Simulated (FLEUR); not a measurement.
# EuO under changes of volume

One of the cells (17.013 Å³/atom); the others are scaled copies at fixed shape and fractional positions:

```
Eu O
1.0
     0.00000    2.57195    2.57195
     2.57195    0.00000    2.57195
     2.57195    2.57195    0.00000
Eu O
1 1
Direct
  0.00000 0.00000 0.00000
  0.50000 0.50000 0.50000
```

| Property | Result |
| --- | --- |
| Program | FLEUR MaX-R8.1 (later development tree) |
| Functional | PBEsol |
| Potentials or basis | all-electron |
| Basis | FLAPW |
| Kmax | 4.19 1/bohr |
| k mesh | 9 × 9 × 9 |
| Occupations | fermi-dirac, width 0.05 eV |
| Spin | collinear spin, ferromagnetic start |
| Starting moments | [7.0, 0.0] μB |

| volume (Å³/atom) | energy over the lowest point (meV/atom) | moment (μB per cell) |
| --- | --- | --- |
| 15.992 | 0.00 | 6.93 |
| 16.333 | ? | ? |
| 16.673 | 25.12 | 6.96 |
| 17.013 | 42.53 | 6.97 |
| 17.354 | 63.12 | 6.98 |
| 17.694 | 85.99 | 6.98 |
| 18.034 | 111.48 | 6.99 |

Question: What does the run at 16.333 Å³/atom give?

Answer: Energy over the lowest point 10.49 meV/atom; moment 6.95 μB per cell.

Worked out: A Birch-Murnaghan fit of order 3 (a polynomial in V^(-2/3)) to the other rows has no minimum within the range. It gives 10.81 meV/atom at 16.333 Å³/atom, against the run's 10.49. A straight line through the other rows of the moment, of slope 0.0281 μB per Å³/atom, gives 6.95 μB, against the run's 6.95.

Energies are extrapolated to zero smearing.

Caveats: a cell with one magnetic atom can't hold antiferromagnetic order, which such compounds often take; without U or exact exchange the f levels are misplaced, which can close gaps and shift moments and volumes.

Run times: 7 timed runs behind this (PBEsol equation of state; inputs of 2 atoms) took 76 s to 1.9 min of wall time each (median 90 s), on one thread of Intel Xeon Platinum 8488C (Sapphire Rapids). Launch command: `inpgen -f crystal.txt -profile fastHighL; fleur_MPI`. The hosts were shared, so the times are rough.
